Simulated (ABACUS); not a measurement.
# BeSe (F-43m) in ABACUS: notebook, part 2 of 2

ABACUS 3.10.1. Earlier steps stand in the parts before.

### Step 3. Single point, PBE (atoms moved at random, drawn with an rms of 0.05 Å)

Input file INPUT:

```
INPUT_PARAMETERS
suffix              BeSe
calculation         scf
basis_type          lcao
pseudo_dir          ./
orbital_dir         ./
symmetry            1
dft_functional      pbe
ecutwfc             100
pseudo_rcut         10
nspin               1
nbands              14
ks_solver           genelpa
smearing_method     fd
smearing_sigma      0.00367493
scf_thr             1e-07
scf_nmax            100
mixing_type         broyden
mixing_beta         0.7
cal_force           1
cal_stress          1
out_mul             1
out_chg             1
out_pot             2
out_elf             1
```

Input file STRU:

```
ATOMIC_SPECIES
Se 78.9710 Se.upf
Be 9.0122 Be.upf

NUMERICAL_ORBITAL
Se_confined-atom_7au_2s2p2d.orb
Be_confined-atom_7au_3s1p.orb

LATTICE_CONSTANT
1.8897261246

LATTICE_VECTORS
0.0000000000 2.5350000000 2.5350000000
2.5350000000 0.0000000000 2.5350000000
2.5350000000 2.5350000000 0.0000000000

ATOMIC_POSITIONS
Direct

Se
0.0
1
0.7471330000 0.7640250000 0.7361420000 1 1 1

Be
0.0
1
0.0007970000 -0.0062730000 -0.0013930000 1 1 1
```

Input file KPT:

```
K_POINTS
0
Gamma
9 9 9 0 0 0
```

Potentials or basis: PseudoDojo NC SR 0.4.1 PBE standard, DZP LCAO (the cutoffs set its grid).

Started as:

```sh
$ OMP_NUM_THREADS=1 mpirun -np 4 abacus > log
```

running log:

```text
ABACUS v3.10.1

               Atomic-orbital Based Ab-initio Computation at UStc

 ------------------------------------------------------------------------------------

 READING GENERAL INFORMATION
                           global_out_dir = OUT.BeSe/
                           global_in_card = INPUT
                               pseudo_dir = ./
                              orbital_dir = ./
                                    DSIZE = 4
                                    GSIZE = 1

 READING UNITCELL INFORMATION
                                    ntype = 2
                  lattice constant (Bohr) = 1.88973
              lattice constant (Angstrom) = 1

 READING ATOM TYPE 1
                               atom label = Se
                      L=0, number of zeta = 2
                      L=1, number of zeta = 2
                      L=2, number of zeta = 2
             number of atom for this type = 1

 READING ATOM TYPE 2
                               atom label = Be
                      L=0, number of zeta = 3
                      L=1, number of zeta = 1
             number of atom for this type = 1

                        TOTAL ATOM NUMBER = 2
DIRECT COORDINATES
    atom                   x                   y                   z     mag                  vx                  vy                  vz
taud_Se1            0.7471330000        0.7640250000        0.7361420000  0.0000        0.0000000000        0.0000000000        0.0000000000
taud_Be1            0.0007970000        0.9937270000        0.9986070000  0.0000        0.0000000000        0.0000000000        0.0000000000

                          Volume (Bohr^3) = 219.867
                             Volume (A^3) = 32.5809

 Lattice vectors: (Cartesian coordinate: in unit of a_0)
                   +0              +2.535              +2.535
               +2.535                  +0              +2.535
               +2.535              +2.535                  +0
 Reciprocal vectors: (Cartesian coordinate: in unit of 2 pi/a_0)
            -0.197239           +0.197239           +0.197239
            +0.197239           -0.197239           +0.197239
            +0.197239           +0.197239           -0.197239
 The esolver type has been set to : ksdft_lcao

                PAO radial cut off (Bohr) = 10

 Read in pseudopotential file is Se.upf
                     pseudopotential type = NC
          exchange-correlation functional = PBE
                 nonlocal core correction = 1
                        valence electrons = 16
                                     lmax = 2
                           number of zeta = 3
                     number of projectors = 6
                           L of projector = 0
[... 5 lines left out ...]
                PAO radial cut off (Bohr) = 10

 Read in pseudopotential file is Be.upf
                     pseudopotential type = NC
          exchange-correlation functional = PBE
                 nonlocal core correction = 0
                        valence electrons = 4
                                     lmax = 1
                           number of zeta = 2
                     number of projectors = 4
                           L of projector = 0
                           L of projector = 0
                           L of projector = 1
                           L of projector = 1
     initial pseudo atomic orbital number = 11

 SETUP THE ELECTRONS NUMBER
            electron number of element Se = 16
      total electron number of element Se = 16
            electron number of element Be = 4
      total electron number of element Be = 4
            AUTOSET number of electrons:  = 20
                           occupied bands = 10
[... 141 lines left out ...]
     PROC   COLUMNS(POT)             PW
        1             94           1227
        2             95           1228
        3             95           1227
        4             95           1227
 --------------- sum -------------------
        4            379           4909

 SET NONLOCAL PSEUDOPOTENTIAL PROJECTORS
 SET NONLOCAL PSEUDOPOTENTIAL PROJECTORS
 max number of nonlocal projetors among all species is 6

 -------------------------------------------
 SELF-CONSISTENT
 -------------------------------------------

 SETUP SEARCHING RADIUS FOR PROGRAM TO SEARCH ADJACENT ATOMS
                  longest orb rcut (Bohr) = 7
   longest nonlocal projector rcut (Bohr) = 1.94
                     search radius (Bohr) = 17.9
              searching radius is (Bohr)) = 17.9
         searching radius unit is (Bohr)) = 1.89
                         PeriodicBoundary = 1
                        Radius(unit:lat0) = 9.46
                                   glayer = [ 5, 5, 5 ]
                             glayer_minus = [ 4, 4, 4 ]

Find the coordinate range of the input atom(unit:lat0).
                                  min_tau = [ -16.5, -17.7, -17.8 ]
                                  max_tau = [ 25.3, 24, 24.1 ]
                                BoxNumber = [ 9, 9, 9 ]

 SETUP EXTENDED REAL SPACE GRID FOR GRID INTEGRATION
                          real space grid = [ 45, 45, 45 ]
                 big cell numbers in grid = [ 15, 15, 15 ]
             meshcell numbers in big cell = [ 3, 3, 3 ]
                        extended fft grid = [ 19, 19, 19 ]
                dimension of extened grid = [ 54, 54, 54 ]
                            UnitCellTotal = 125
              Atom number in sub-FFT-grid = 2
    Local orbitals number in sub-FFT-grid = 24
                                ParaV.nnr = 10782
                                 init_chg = atomic

 LCAO ALGORITHM --------------- ION=   1  ELEC=   1--------------------------------

 Density error is 0.0381494817923
----------------------------------------------------------
     Energy           Rydberg                 eV
----------------------------------------------------------
 E_KohnSham     -270.4673397340      -3679.8969432848
 E_Harris       -269.4143214156      -3665.5698940560
 E_Fermi        0.6818241651         9.2766936795
----------------------------------------------------------
[... 80 lines left out ...]
 Density error is 2.23631345653e-08
----------------------------------------------------------
     Energy           Rydberg                 eV
----------------------------------------------------------
 E_KohnSham     -270.4680099629      -3679.9060622160
 E_KS(sigma->0) -270.4680099629      -3679.9060622160
 E_Harris       -270.4680114877      -3679.9060829623
 E_band         -40.2522685130       -547.6602092024
 E_one_elec     -152.6118167786      -2076.3902903206
 E_Hartree      76.3776987575        1039.1719032295
 E_xc           -53.3725418605       -726.1706860465
 E_Ewald        -140.8613500813      -1916.5169890784
 E_entropy(-TS) -0.0000000000        -0.0000000000
 E_descf        0.0000000000         0.0000000000
 E_exx          0.0000000000         0.0000000000
 E_Fermi        0.7143269671         9.7189169871
----------------------------------------------------------

 charge density convergence is achieved
 final etot is -3679.9060622 eV
 EFERMI = 9.7189169871 eV
The vacuum level is 10.331691628 eV

 STATE ENERGY(eV) AND OCCUPATIONS    NSPIN == 1
 1/365 kpoint (Cartesian) = 0.0000 0.0000 0.0000 (940 pws)
       1       -91.7898     0.00274348
       2       -38.6136     0.00274348
       3       -38.6106     0.00274348
       4       -38.5886     0.00274348
       5       -38.5840     0.00274348
       6       -38.5816     0.00274348
       7       -5.94950     0.00274348
       8        8.05098     0.00274348
       9        8.16602     0.00274348
      10        8.46923     0.00274348
      11        13.0178    6.09066e-32
      12        13.1437    4.90645e-33
      13        13.1992    1.61731e-33
      14        13.2840    2.96691e-34
[... 66 lines left out ...]
       1       -91.7898     0.00548697
       2       -38.6135     0.00548697
       3       -38.6106     0.00548697
       4       -38.5885     0.00548697
       5       -38.5840     0.00548697
       6       -38.5815     0.00548697
       7       -5.81887     0.00548697
       8        7.25090     0.00548697
       9        7.88007     0.00548697
      10        7.98992     0.00548697
      11        12.9931    1.99401e-31
      12        13.4753    1.29386e-35
      13        13.5678    2.03450e-36
      14        14.4003    1.19471e-43

[... levels at 359 further k points ...]

 correction force for each atom along direction 1 is 1.07966e-06
 correction force for each atom along direction 2 is 3.70266e-06
 correction force for each atom along direction 3 is 2.47271e-06
------------------------------------------------------------------------------------------
 TOTAL-FORCE (eV/Angstrom)
------------------------------------------------------------------------------------------
                       Se1        -0.1333286114         0.3644960300        -0.3776559448
                       Be1         0.1333286114        -0.3644960300         0.3776559448
------------------------------------------------------------------------------------------

----------------------------------------------------------------
 TOTAL-STRESS (KBAR)
----------------------------------------------------------------
        76.1909238422        13.9993879061       -13.5166226023
        13.9993879061        75.5194166203         5.0843001557
       -13.5166226023         5.0843001557        75.4621657658
----------------------------------------------------------------
 TOTAL-PRESSURE: 75.724169 KBAR

 --------------------------------------------
 !FINAL_ETOT_IS -3679.9060622159613558 eV
 --------------------------------------------
```

What came out:

```
Free energy            : -3679.9061 eV
Pressure               : 7.6 GPa
Largest force          : 0.542 eV/Å
Band gap on the k mesh : 2.85 eV, indirect (least direct gap 4.55 eV)
Mulliken charges       : Se -0.31; Be +0.31 e
```

Forces on the atoms (eV/Å):
```
Se  -0.133  0.364 -0.378
Be   0.133 -0.364  0.378
```

Stress tensor (GPa, compression positive):
```
 7.62  1.40 -1.35
 1.40  7.55  0.51
-1.35  0.51  7.55
```

Caveat: the atomic orbitals were generated for these runs and aren't a published set; Mulliken charges move with the basis; an odd mesh through Γ misses points on the zone boundary, where band edges often lie; the basis of atomic orbitals isn't converged, which shifts pressures, moduli and gaps.

### Step 4. Single point, PBE

INPUT, as its differences from that of step 3:

```diff
@@ -11,3 +11,3 @@
 nspin               1
-nbands              14
+nbands              11
 ks_solver           genelpa
```

Input file STRU:

```
ATOMIC_SPECIES
Se 78.9710 Se.upf
Be 9.0122 Be.upf

NUMERICAL_ORBITAL
Se_confined-atom_7au_1s1p1d.orb
Be_confined-atom_7au_2s.orb

LATTICE_CONSTANT
1.8897261246

LATTICE_VECTORS
0.0000000000 2.5350000000 2.5350000000
2.5350000000 0.0000000000 2.5350000000
2.5350000000 2.5350000000 0.0000000000

ATOMIC_POSITIONS
Direct

Se
0.0
1
0.7500000000 0.7500000000 0.7500000000 1 1 1

Be
0.0
1
0.0000000000 0.0000000000 0.0000000000 1 1 1
```

KPT is that of step 3.

Potentials or basis: PseudoDojo NC SR 0.4.1 PBE standard, SZ LCAO (the cutoffs set its grid).

Started as:

```sh
$ OMP_NUM_THREADS=1 mpirun -np 4 abacus > log
```

Hardware: 4 MPI ranks of AMD EPYC 7B13 (Zen 3), shared host.

These settings aren't checked as converged: the numbers below hold their error.

Results:

| Item | Value |
| --- | --- |
| Free energy | -3674.7558 eV |
| Pressure | 27.7 GPa |
| Band gap on the k mesh | 4.52 eV, direct |
| Mulliken charges | Se -1.14; Be +1.14 e |

Caveat: the atomic orbitals were generated for these runs and aren't a published set; Mulliken charges move with the basis; the basis of atomic orbitals isn't converged, which shifts pressures, moduli and gaps.
